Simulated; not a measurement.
Runs of the program on HBr. The typed cell holds 2 atoms: a = 3.354 Å, b = 4.373 Å, c = 4.573 Å, α = 81.92°, β = 68.49°, γ = 67.45°. The cell comes from a database or a generator and needn't be the stable form of this composition.

```csv
cell,target pressure (GPa),gap on the mesh (eV),pressure (GPa)
relaxed to 10 GPa,10,3.97,10.0
relaxed to 2 GPa,2,4.21,2.0
relaxed to 20 GPa,20,3.25,20.0
relaxed to 5 GPa,5,3.31,5.0
relaxed to 30 GPa,30,(a),30.0
relaxed,0,(b),0.0
```

Alike in all rows: task relaxation of cell and atoms; level PBE; potentials or basis built-in PAW; no spin polarisation; k mesh 9 × 7 × 6; cutoff (eV) 420; smearing fermi-dirac 0.05 eV.

Problem. Fill in the values left out.

Solution. (a) 1.28; (b) 4.51.

Caveats: odd divisions of the mesh miss points on the zone boundary, where band edges often lie, so the gap on the mesh can be too wide; the plane-wave basis is chosen anew once the cell has moved, so the energies of steps on either side of that aren't comparable.

A k mesh can miss the band edges, and the runs leave out spin-orbit coupling on Br.

Time and hardware: 6 timed runs behind this (PBE cell relaxation; inputs of 2 atoms) took 77 s to 2.8 min of wall time each (median 1.7 min), on 2 threads of Arm Neoverse V1. The hosts were shared, so the times are rough. The program was a development build.
